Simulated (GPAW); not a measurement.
Te2Pd (Merenskyite):

```
CELL_PARAMETERS angstrom
4.03650 0.00000 0.00000
-2.01825 3.49571 0.00000
0.00000 0.00000 5.12620
ATOMIC_POSITIONS crystal
Te 0.66667 0.33333 0.75000
Te 0.33333 0.66667 0.25000
Pd 0.00000 0.00000 0.00000
```

| Property | Result |
| --- | --- |
| Program | GPAW 26.7.0 |
| Task | relaxation of cell and atoms |
| Functional | PBEsol |
| Potentials or basis | PAW data sets generated in the run's folder for this functional |
| Cutoff | 600 eV |
| Basis | pw |
| k mesh | 6 × 6 × 4 |
| Occupations | fermi-dirac, width 0.05 eV |
| Spin | no spin polarisation |

At the start: pressure 1.8 GPa; volume 24.11 Å³/atom.

Where does the relaxation end?

Over 13 steps the energy falls by 16.6 meV/atom and the volume is 23.81 Å³/atom (-1.2 %); space group P-3m1 (No. 164, to 0.05 Å).

The path:
| step | energy change (eV) | largest force (eV/Å) | pressure (GPa) | volume (Å³) |
| --- | --- | --- | --- | --- |
| 1 | 0.0000 | 0.6848 | 1.79 | 72.33 |
| 2 | -0.0148 | 0.5477 | 1.01 | 72.61 |
| 3 | -0.0381 | 0.1416 | -1.09 | 73.30 |
| 4 | -0.0403 | 0.0838 | -1.23 | 73.22 |
| 5 | -0.0458 | 0.0345 | -1.09 | 72.57 |
| 6 | -0.0481 | 0.0531 | -0.56 | 71.92 |
| 7 | -0.0489 | 0.0264 | -0.11 | 71.54 |
| 8 | -0.0491 | 0.0057 | 0.02 | 71.49 |
| 9 | -0.0492 | 0.0064 | 0.06 | 71.49 |
| 10 | -0.0494 | 0.0175 | 0.08 | 71.49 |
| 11 | -0.0496 | 0.0240 | 0.09 | 71.48 |
| 12 | -0.0497 | 0.0163 | 0.05 | 71.45 |
| 13 | -0.0497 | 0.0047 | 0.01 | 71.44 |

Final structure:
```yaml
crystal:
  lattice:
    - [4.03432, 0.00000, 0.00000]
    - [-2.01716, 3.49382, 0.00000]
    - [0.00000, 0.00000, 5.06820]
  atoms:
    - { symbol: Te, position: [0.66667, 0.33333, 0.73446] }
    - { symbol: Te, position: [0.33333, 0.66667, 0.26554] }
    - { symbol: Pd, position: [0.00000, 0.00000, 0.00000] }
```

Caveat: the real-space grid changes only in steps as the cell moves.

Run time: a run of the PBEsol cell relaxation behind this (3 atoms in its input) took 5.4 min of wall time on one thread of Arm Neoverse V2. The host was shared with other jobs, which can slow a run.
